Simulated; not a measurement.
A run of the program is set up as follows.

Contents of input.yaml:

```yaml
crystal:
  lattice:
    - [3.9935904432, 0.0, 0.0]
    - [-1.9967952216, 3.4585507761, 0.0]
    - [0.0, 0.0, 6.58610919]
  atoms:
    - { symbol: As, position: [0.6666666667, 0.3333333333, 0.8740159] }
    - { symbol: As, position: [0.3333333333, 0.6666666667, 0.3740159] }
    - { symbol: Ga, position: [0.6666666667, 0.3333333333, 0.4999841] }
    - { symbol: Ga, position: [0.3333333333, 0.6666666667, 0.9999841] }
hamiltonian:
  xc: pbe
  pseudopotentials: { kind: paw }
kpoints:
  mp_grid: { grid: [8, 8, 4] }
scf:
  occupations: { method: gaussian, width: 0.014 }
output:
  forces: true
  stress: true
  eigenvalues: true
  write_density: true
  write_potential: true
  elf: true
  volumetric_format: npy
```

Potentials or basis: built-in PAW.

Command:

```console
$ dft run input.yaml --threads 2 --pin off --max-ram 5632MiB --backend cpu --events-out ev --progress --plain --runs-dir out
```

(1) What does it give for the pressure?

(2) Predict the largest force.

## Answers

(1) 2.7 GPa.

(2) 0.014 eV/Å.

Timing: the PBE single point behind this (4 atoms in its input) needed 2.9 s on 2 threads of Intel Xeon Platinum 8488C (Sapphire Rapids), with a peak memory of 0.44 GiB. The host was shared, so the time is rough. The program was a development build.
